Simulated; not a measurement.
**Varying the input for CsFeF3**

All trials start from this input:

```yaml
crystal:
  lattice:
    - [4.31177, 0.0, 0.0]
    - [0.0, 4.31177, 0.0]
    - [0.0, 0.0, 4.31177]
  atoms:
    - { symbol: Cs, position: [0.0, 0.0, 0.0] }
    - { symbol: Fe, position: [0.5, 0.5, 0.5], spin: 4.0 }
    - { symbol: F, position: [0.0, 0.5, 0.5] }
    - { symbol: F, position: [0.5, 0.5, 0.0] }
    - { symbol: F, position: [0.5, 0.0, 0.5] }
basis:
  ecutwfc: 420
kpoints:
  mp_grid: { grid: [4, 4, 4] }
hamiltonian:
  xc: pbe
scf:
  occupations: { method: gaussian, width: 0.1 }
  lower_state_search: "off"
output:
  forces: true
  stress: true
  eigenvalues: true
  populations: true
magnetization:
  spin_polarized: true
```

Command:

```bash
dft run input.yaml --threads 1 --pin off --max-ram 1331MiB --backend cpu --events-out ev --progress --plain --runs-dir out
```

The run converges in 14 SCF iterations on 10 irreducible k-points: pressure 0.01 GPa, no gap, cell moment 4.00 μB.

These settings were drawn at random to show what each does; none of the numbers is a converged property of the crystal. Each trial's input is given as a difference from the reference's; energies are extrapolated to zero smearing where there is one, and pressure is positive in compression.

Question: Trial 1:

```diff
 crystal:
   atoms:
-    - { symbol: Fe, position: [0.5, 0.5, 0.5], spin: 4.0 }
+    - { symbol: Fe, position: [0.5, 0.5, 0.5], spin: 3.82 }
+  symmetry: { time_reversal: false }
 basis:
-  ecutwfc: 420
+  ecutwfc: 270
+  xc_grid: 3
 kpoints:
-  mp_grid: { grid: [4, 4, 4] }
+  mp_grid: { kspacing: 0.75 }
 hamiltonian:
-  xc: pbe
+  xc: rpbe
 scf:
+  max_iter: 100
```

What happens?

Answer: The program refuses the input:

```text
Error: inconsistent input (crystal.symmetry.time_reversal, crystal.symmetry.detect): time_reversal: false is refused where crystal.symmetry.detect is not typed false — with detection left on, false cannot take time reversal from the run: detection, or the section that takes its place, decides whether it is kept …
```

Next try, with these keys changed back:

```diff
 crystal:
-  symmetry: { time_reversal: false }
```

The run converges in 12 SCF iterations on 4 irreducible k-points: pressure 5.40 GPa, no gap, cell moment 4.00 μB. It warns that the cutoff lies under the recommended one, 420 eV for these potentials.

Question: Trial 2:

```diff
 crystal:
   atoms:
-    - { symbol: Fe, position: [0.5, 0.5, 0.5], spin: 4.0 }
+    - { symbol: Fe, position: [0.5, 0.5, 0.5], spin: 3.82 }
 basis:
-  ecutwfc: 420
+  ecutwfc: "15 Ha"
```

How does this run end?

Answer: The run converges in 13 SCF iterations on 10 irreducible k-points: energy 2.66 meV per atom above the reference, pressure 0.01 GPa, no gap, cell moment 4.00 μB. It warns that the cutoff lies under the recommended one, 420 eV for these potentials.